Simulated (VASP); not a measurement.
FeI2:

```
CELL_PARAMETERS angstrom
4.04000 0.00000 0.00000
-2.02000 3.49874 0.00000
0.00000 0.00000 6.75000
ATOMIC_POSITIONS crystal
I 0.66667 0.33333 0.75000
I 0.33333 0.66667 0.25000
Fe 0.00000 0.00000 0.00000
```

| Property | Result |
| --- | --- |
| Program | VASP 6.6.1 |
| Task | relaxation of cell and atoms |
| Functional | BLYP |
| Dispersion | D3 |
| Potentials or basis | VASP PAW PBE potentials, release 64 (I, Fe) |
| Cutoff | 600 eV |
| k mesh | 8 × 8 × 4 |
| Occupations | fermi-dirac, width 0.05 eV |
| Spin | collinear spin, ferromagnetic start |
| Starting moments | [0.0, 0.0, 3.0] μB |

At the start: pressure 0.4 GPa; volume 31.80 Å³/atom.

Question: Where does the relaxation end?

Answer: Over 7 steps the energy falls by 8.6 meV/atom and the volume is 33.03 Å³/atom (+3.9 %); space group P-3m1 (No. 164, to 0.05 Å); moment 4.00 μB per cell.

The path:
```
step  energy change (eV)  largest force (eV/Å)  pressure (GPa)  volume (Å³)
   1              0.0000                0.3264            0.40        95.41
   2             -0.0122                0.2396            0.17        96.51
   3             -0.0199                0.0931           -0.18        98.44
   4             -0.0230                0.0105            0.12        98.11
   5             -0.0234                0.0339            0.28        97.94
   6             -0.0256                0.0033            0.05        98.87
   7             -0.0257                0.0047           -0.02        99.10
```

Final structure:
```
I Fe
1.0
     4.08369    0.00000    0.00000
    -2.04184    3.53658    0.00000
     0.00000    0.00000    6.86164
I Fe
2 1
Direct
  0.66667 0.33333 0.76010
  0.33333 0.66667 0.23990
  0.00000 0.00000 0.00000
```

Caveat: the PAW data sets were made with another functional, which shifts forces and pressure a little.

The BLYP+D3 cell relaxation behind this (3 atoms in its input) took 9.8 min (wall time) on one MPI rank of Intel Xeon Platinum 8488C (Sapphire Rapids). Launch command: `mpirun -np 1 vasp_std > vasp.out`. The host was shared with other jobs.
